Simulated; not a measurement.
# YVO4: field gradients at two levels of theory

Cell: a COD entry, its atoms then relaxed with PBE in this cell.

Space group I4_1/amd:1 (No. 141); a = 7.1260, c = 6.1790 Å.

| site | Wyckoff | site symmetry | x | y | z |
| --- | --- | --- | --- | --- | --- |
| Y | 4a | -4m2 | 0.0000 | 0.0000 | 0.0000 |
| V | 4b | -4m2 | 0.0000 | 0.0000 | 0.5000 |
| O | 16h | .m. | 0.0000 | 0.1855 | 0.3250 |

One atom of each set is listed; the run and its k-mesh use a cell of 12 atoms with edges of 5.91, 5.91, 5.91 Å.

First run. Computed with an electronic-structure code: DFT, PBE, plane waves and PAW, scalar-relativistic, 420 eV cutoff, Γ-centred 5×5×5 k-points, Fermi–Dirac smearing 0.02 eV.

```csv
site,V_zz (10²¹ V/m²),η
Y,3.81,0.00
V,-3.45,0.00
O,-1.75,0.84
```

Second run. The same atoms and settings, except that the functional is r2SCAN and the cutoff is 500 eV.

(1) What does the second run give?

Answers

(1) 

```csv
site,V_zz,η,change of V_zz
Y,3.77,0.00,-0.04
V,-3.55,0.00,-0.10
O,1.84,0.87,–
```

The largest change of V_zz along a kept axis is on V, from -3.45 to -3.55. The whole tensor moves most on O, by 0.26 along its most changed direction. In per cent, |V_zz| changes by -1 on Y, +3 on V (all sites that start above 0.5, bar those whose gradient vanishes or changes sign or whose main axis turns by over 40°). On O the largest principal value lies along another axis in the second run, so the two V_zz can't be compared directly.

Without spin–orbit coupling (the program notes it for Y) the gradients can shift by some per cent, and by up to a factor of two, as the program warns. The database positions were far from equilibrium, so the relaxed structure may not be the compound's real one.
For the first run: At this cell the PBE pressure is 6 GPa, so with PBE the cell would grow if it were relaxed.
For the second run: At this cell the principal stresses reach 5 GPa in size with r2SCAN, which can matter for small gradients. The largest force is 0.4 eV/Å, so the atoms aren't at the calculated equilibrium and relaxing them would move these values.

Of two timed runs behind this (inputs of 12 atoms), the shorter needed 31 s of wall time and the longer 45 s, on one thread of Arm Neoverse V2. Launch command: `dft run input.yaml --threads 1 --pin off --max-ram 2560MiB --backend cpu --events-out ev --progress --plain --runs-dir out`. The hosts were shared, so the times are rough. The program was a development build.
